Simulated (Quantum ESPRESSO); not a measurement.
# Ta2O5 (Pmmm) in Quantum ESPRESSO: notebook, part 2 of 2

Quantum ESPRESSO 7.5.

### Step 3. Band structure, PBE

pw.in reads:

```
&CONTROL
  calculation = 'scf'
  prefix = 'pwscf'
  outdir = './tmp'
  pseudo_dir = './pseudo'
  tprnfor = .true.
  tstress = .true.
  disk_io = 'low'
/
&SYSTEM
  ibrav = 0
  celldm(1) = 8
  nat = 7
  ntyp = 2
  ecutwfc = 56
  ecutrho = 448
  nbnd = 38
  occupations = 'smearing'
  smearing = 'fd'
  degauss = 0.00367493
/
&ELECTRONS
  conv_thr = 1.4d-09
  electron_maxstep = 120
  mixing_beta = 0.5
/
ATOMIC_SPECIES
Ta   180.9479 ta_pbe_v1.uspp.F.UPF
O     15.9990 o_pbe_v1.2.uspp.F.UPF
CELL_PARAMETERS alat
  0.8685653700311   0.0000000000000   0.0000000000000
  0.0000000000000   0.9205328384583   0.0000000000000
  0.0000000000000   0.0000000000000   1.4685534145998
ATOMIC_POSITIONS crystal
Ta     0.0000000000    0.0000000000    0.0000000000
Ta     0.5000000000    0.0000000000    0.5000000000
O      0.0000000000    0.5000000000    0.0000000000
O      0.5000000000    0.0000000000    0.0000000000
O      0.5000000000    0.5000000000    0.5000000000
O      0.0000000000    0.0000000000    0.6810000000
O      0.0000000000    0.0000000000    0.3190000000
K_POINTS automatic
7 7 5 0 0 0
```

bands.in reads:

```
&CONTROL
  calculation = 'bands'
  prefix = 'pwscf'
  outdir = './tmp'
  pseudo_dir = './pseudo'
  disk_io = 'low'
  verbosity = 'high'
/
&SYSTEM
  ibrav = 0
  celldm(1) = 8
  nat = 7
  ntyp = 2
  ecutwfc = 56
  ecutrho = 448
  nbnd = 38
  occupations = 'smearing'
  smearing = 'fd'
  degauss = 0.00367493
/
&ELECTRONS
  conv_thr = 1d-08
  electron_maxstep = 120
  mixing_beta = 0.5
  diago_full_acc = .true.
  startingwfc = 'random'
/
ATOMIC_SPECIES
Ta   180.9479 ta_pbe_v1.uspp.F.UPF
O     15.9990 o_pbe_v1.2.uspp.F.UPF
CELL_PARAMETERS alat
  0.8685653700311   0.0000000000000   0.0000000000000
  0.0000000000000   0.9205328384583   0.0000000000000
  0.0000000000000   0.0000000000000   1.4685534145998
ATOMIC_POSITIONS crystal
Ta     0.0000000000    0.0000000000    0.0000000000
Ta     0.5000000000    0.0000000000    0.5000000000
O      0.0000000000    0.5000000000    0.0000000000
O      0.5000000000    0.0000000000    0.0000000000
O      0.5000000000    0.5000000000    0.5000000000
O      0.0000000000    0.0000000000    0.6810000000
O      0.0000000000    0.0000000000    0.3190000000
K_POINTS crystal
60
 0.0000000000  0.0000000000  0.0000000000 1
 0.1000000000  0.0000000000  0.0000000000 1
 0.2000000000  0.0000000000  0.0000000000 1
 0.3000000000  0.0000000000  0.0000000000 1
 0.4000000000  0.0000000000  0.0000000000 1
 0.5000000000  0.0000000000  0.0000000000 1
 0.5000000000  0.1000000000  0.0000000000 1
 0.5000000000  0.2000000000  0.0000000000 1
 0.5000000000  0.3000000000  0.0000000000 1
 0.5000000000  0.4000000000  0.0000000000 1
 0.5000000000  0.5000000000  0.0000000000 1
 0.4000000000  0.5000000000  0.0000000000 1
 0.3000000000  0.5000000000  0.0000000000 1
 0.2000000000  0.5000000000  0.0000000000 1
 0.1000000000  0.5000000000  0.0000000000 1
 0.0000000000  0.5000000000  0.0000000000 1
 0.0000000000  0.4000000000  0.0000000000 1
 0.0000000000  0.3000000000  0.0000000000 1
 0.0000000000  0.2000000000  0.0000000000 1
 0.0000000000  0.1000000000  0.0000000000 1
 0.0000000000  0.0000000000  0.0000000000 1
 0.0000000000  0.0000000000  0.1666666667 1
 0.0000000000  0.0000000000  0.3333333333 1
 0.0000000000  0.0000000000  0.5000000000 1
 0.0833333333  0.0000000000  0.5000000000 1
 0.1666666667  0.0000000000  0.5000000000 1
 0.2500000000  0.0000000000  0.5000000000 1
 0.3333333333  0.0000000000  0.5000000000 1
 0.4166666667  0.0000000000  0.5000000000 1
 0.5000000000  0.0000000000  0.5000000000 1
 0.5000000000  0.1000000000  0.5000000000 1
 0.5000000000  0.2000000000  0.5000000000 1
 0.5000000000  0.3000000000  0.5000000000 1
 0.5000000000  0.4000000000  0.5000000000 1
 0.5000000000  0.5000000000  0.5000000000 1
 0.4166666667  0.5000000000  0.5000000000 1
 0.3333333333  0.5000000000  0.5000000000 1
 0.2500000000  0.5000000000  0.5000000000 1
 0.1666666667  0.5000000000  0.5000000000 1
 0.0833333333  0.5000000000  0.5000000000 1
 0.0000000000  0.5000000000  0.5000000000 1
 0.0000000000  0.4166666667  0.5000000000 1
 0.0000000000  0.3333333333  0.5000000000 1
 0.0000000000  0.2500000000  0.5000000000 1
 0.0000000000  0.1666666667  0.5000000000 1
 0.0000000000  0.0833333333  0.5000000000 1
 0.0000000000  0.0000000000  0.5000000000 1
 0.0000000000  0.5000000000  0.0000000000 1
 0.0000000000  0.5000000000  0.1666666667 1
 0.0000000000  0.5000000000  0.3333333333 1
 0.0000000000  0.5000000000  0.5000000000 1
 0.5000000000  0.0000000000  0.5000000000 1
 0.5000000000  0.0000000000  0.3333333333 1
 0.5000000000  0.0000000000  0.1666666667 1
 0.5000000000  0.0000000000  0.0000000000 1
 0.5000000000  0.5000000000  0.0000000000 1
 0.5000000000  0.5000000000  0.1250000000 1
 0.5000000000  0.5000000000  0.2500000000 1
 0.5000000000  0.5000000000  0.3750000000 1
 0.5000000000  0.5000000000  0.5000000000 1
```

Potentials or basis: GBRV 1.5 PBE.

On the command line:

```
$ OMP_NUM_THREADS=1 mpirun -n 2 pw.x -nk 2 -in pw.in > pw.out
$ OMP_NUM_THREADS=1 mpirun -n 2 pw.x -nk 2 -in bands.in > bands.out
```

pw.out:

```text
This program is part of the open-source Quantum ESPRESSO suite
     for quantum simulation of materials; please cite
[... 13 lines left out ...]
     --------------------
     sticks:   dense  smooth     PW     G-vecs:    dense   smooth      PW
     Sum        1819     915    259                96277    34029    5293

     Using Slab Decomposition

     bravais-lattice index     =            0
     lattice parameter (alat)  =       8.0000  a.u.
     unit-cell volume          =     601.1758 (a.u.)^3
     number of atoms/cell      =            7
     number of atomic types    =            2
     number of electrons       =        56.00
     number of Kohn-Sham states=           38
     kinetic-energy cutoff     =      56.0000  Ry
     charge density cutoff     =     448.0000  Ry
     scf convergence threshold =      1.4E-09
     mixing beta               =       0.5000
     number of iterations used =            8  plain     mixing
     Exchange-correlation= SLA  PW   PBE  PBE
                           (   1   4   3   4   0   0   0)

     celldm(1)=   8.000000  celldm(2)=   0.000000  celldm(3)=   0.000000
     celldm(4)=   0.000000  celldm(5)=   0.000000  celldm(6)=   0.000000

     crystal axes: (cart. coord. in units of alat)
               a(1) = (   0.868565   0.000000   0.000000 )
               a(2) = (   0.000000   0.920533   0.000000 )
               a(3) = (   0.000000   0.000000   1.468553 )

     reciprocal axes: (cart. coord. in units 2 pi/alat)
               b(1) = (  1.151324  0.000000  0.000000 )
               b(2) = (  0.000000  1.086327  0.000000 )
               b(3) = (  0.000000  0.000000  0.680942 )

     PseudoPot. # 1 for Ta read from file:
     ta_pbe_v1.uspp.F.UPF
     Pseudo is Ultrasoft + core correction, Zval = 13.0
     Generated by new atomic code, or converted to UPF format
     Using radial grid of  921 points,  7 beta functions with:
                l(1) =   0
                l(2) =   0
                l(3) =   1
                l(4) =   1
                l(5) =   2
                l(6) =   2
                l(7) =   3
     Q(r) pseudized with  6 coefficients,  rinner =    1.300   1.300   1.300
                                                       1.300   1.300   1.300
                                                       1.300

     PseudoPot. # 2 for O  read from file:
     o_pbe_v1.2.uspp.F.UPF
     Pseudo is Ultrasoft + core correction, Zval =  6.0
     Generated by new atomic code, or converted to UPF format
[... 28 lines left out ...]
        k(    1) = (   0.0000000   0.0000000   0.0000000), wk =   0.0081633
        k(    2) = (   0.0000000   0.0000000   0.1361884), wk =   0.0163265
        k(    3) = (   0.0000000   0.0000000   0.2723769), wk =   0.0163265
        k(    4) = (   0.0000000   0.1551896   0.0000000), wk =   0.0163265
        k(    5) = (   0.0000000   0.1551896   0.1361884), wk =   0.0326531
        k(    6) = (   0.0000000   0.1551896   0.2723769), wk =   0.0326531
[... 40 lines left out ...]
        k(   47) = (   0.4934245   0.4655689   0.1361884), wk =   0.0653061
        k(   48) = (   0.4934245   0.4655689   0.2723769), wk =   0.0653061

     Dense  grid:    96277 G-vectors     FFT dimensions: (  48,  50,  80)

     Smooth grid:    34029 G-vectors     FFT dimensions: (  36,  36,  60)

     Initial potential from superposition of free atoms

     starting charge      55.9978, renormalised to      56.0000

     negative rho (up, down):  1.901E-01 0.000E+00
     Starting wfcs are   46 randomized atomic wfcs

     Self-consistent Calculation

     iteration #  1     ecut=    56.00 Ry     beta= 0.50
     Davidson diagonalization with overlap
     ethr =  1.00E-02,  avg # of iterations =  2.1

     negative rho (up, down):  1.944E-01 0.000E+00
[... 112 lines left out ...]
     iteration # 14     ecut=    56.00 Ry     beta= 0.50
     Davidson diagonalization with overlap
     ethr =  1.51E-11,  avg # of iterations =  2.0

     negative rho (up, down):  2.012E-01 0.000E+00

     End of self-consistent calculation

          k = 0.0000 0.0000 0.0000 (  4263 PWs)   bands (ev):

   -60.9872 -58.2866 -27.5491 -27.2465 -27.1519 -25.1762 -25.0981 -24.7519
   -10.2004  -9.6056  -9.4208  -8.0292  -7.7035   1.9124   3.0084   5.1462
     5.3152   5.3491   5.7222   6.3035   6.3916   6.7995   6.9751   7.2900
     7.6481   8.3225   8.3940   8.5887   9.6060  10.0288  10.3834  11.4619
    11.6641  12.9452  14.2843  15.1468  15.8415  17.1391
[... 371 lines left out ...]
   -60.9853 -58.2857 -27.5263 -27.3359 -27.2610 -25.4051 -25.0814 -24.8457
    -9.0832  -8.6703  -8.2566  -7.4644  -6.3626   1.9130   2.1916   2.2215
     3.1268   3.6729   3.9186   4.2366   4.7679   4.9243   5.6121   5.9189
     5.9849   6.8641   8.2850   9.1621  10.1755  12.4357  12.5443  13.2464
    14.7437  15.2040  16.5441  17.1056  17.8594  18.4594

     the Fermi energy is     9.3691 ev

!    total energy              =    -445.81576117 Ry
     estimated scf accuracy    <          3.2E-10 Ry
     smearing contrib. (-TS)   =      -0.00009246 Ry
     internal energy E=F+TS    =    -445.81566871 Ry

     The total energy is F=E-TS. E is the sum of the following terms:
     one-electron contribution =    -145.13492180 Ry
     hartree contribution      =      98.82337881 Ry
     xc contribution           =    -121.05676149 Ry
     ewald contribution        =    -278.44736423 Ry

     convergence has been achieved in  14 iterations

     negative rho (up, down):  2.012E-01 0.000E+00

     Forces acting on atoms (cartesian axes, Ry/au):

     atom    1 type  1   force =     0.00000000    0.00000000    0.00000000
     atom    2 type  1   force =     0.00000000    0.00000000    0.00000000
     atom    3 type  2   force =     0.00000000    0.00000000    0.00000000
     atom    4 type  2   force =     0.00000000    0.00000000    0.00000000
     atom    5 type  2   force =     0.00000000    0.00000000    0.00000000
     atom    6 type  2   force =     0.00000000    0.00000000   -0.03430912
     atom    7 type  2   force =     0.00000000    0.00000000    0.03430912

     Total force =     0.048520     Total SCF correction =     0.000018

     Computing stress (Cartesian axis) and pressure

     negative rho (up, down):  2.012E-01 0.000E+00
          total   stress  (Ry/bohr**3)                   (kbar)     P=       94.03
   0.00071188   0.00000000   0.00000000          104.72        0.00        0.00
   0.00000000   0.00000339   0.00000000            0.00        0.50        0.00
   0.00000000   0.00000000   0.00120234            0.00        0.00      176.87

=------------------------------------------------------------------------------=
   JOB DONE.
=------------------------------------------------------------------------------=
```

It took 2.8 min on 2 MPI ranks of Arm Neoverse V2, shared host; peak memory 0.86 GiB.

Results:

```yaml
Free_energy: -6065.6324 eV
Pressure: 9.4 GPa
Largest_force: 0.882 eV/Å
Band_gap_on_the_k_mesh: 0.36 eV, indirect (least direct gap 0.53 eV)
Band_gap_along_the_path: 0.22 eV, indirect (least direct gap 0.39 eV)
```

Forces on the atoms (eV/Å):
```
Ta   0.000  0.000  0.000
Ta   0.000  0.000  0.000
O    0.000  0.000  0.000
O    0.000  0.000  0.000
O    0.000  0.000  0.000
O    0.000  0.000 -0.882
O    0.000  0.000  0.882
```

Levels at the corners of the path, in eV from the valence-band top:
| point | band 25 | band 26 | band 27 | band 28 | band 29 | band 30 | band 31 | band 32 |
| --- | --- | --- | --- | --- | --- | --- | --- | --- |
| Γ | -1.60 | -0.92 | -0.85 | -0.66 | 0.36 | 0.78 | 1.14 | 2.21 |
| X | -2.18 | -1.55 | -1.23 | -1.17 | 0.22 | 0.34 | 2.36 | 3.33 |
| S | -2.32 | -1.76 | -0.85 | 0.00 | 0.39 | 3.30 | 3.36 | 4.24 |
| Y | -2.46 | -1.76 | -1.39 | -0.81 | 0.59 | 2.27 | 3.68 | 3.71 |
| Γ | -1.60 | -0.92 | -0.85 | -0.66 | 0.36 | 0.78 | 1.14 | 2.21 |
| Z | -2.07 | -1.28 | -0.88 | -0.66 | 0.80 | 1.24 | 1.43 | 2.39 |
| U | -2.45 | -1.44 | -1.16 | -1.08 | 0.29 | 0.84 | 1.45 | 3.10 |
| R | -3.22 | -2.58 | -0.92 | 0.00 | 0.92 | 3.17 | 3.33 | 4.15 |
| T | -2.48 | -1.83 | -1.82 | -1.36 | 1.43 | 3.05 | 3.68 | 3.73 |
| Z | -2.07 | -1.28 | -0.88 | -0.66 | 0.80 | 1.24 | 1.43 | 2.39 |
| Y | -2.46 | -1.76 | -1.39 | -0.81 | 0.59 | 2.27 | 3.68 | 3.71 |
| T | -2.48 | -1.83 | -1.82 | -1.36 | 1.43 | 3.05 | 3.68 | 3.73 |
| U | -2.45 | -1.44 | -1.16 | -1.08 | 0.29 | 0.84 | 1.45 | 3.10 |
| X | -2.18 | -1.55 | -1.23 | -1.17 | 0.22 | 0.34 | 2.36 | 3.33 |
| S | -2.32 | -1.76 | -0.85 | 0.00 | 0.39 | 3.30 | 3.36 | 4.24 |
| R | -3.22 | -2.58 | -0.92 | 0.00 | 0.92 | 3.17 | 3.33 | 4.15 |

Caveat: spin-orbit coupling is left out, which moves the levels of the heavy elements; the mesh misses the band edges, which the band path finds closer together.
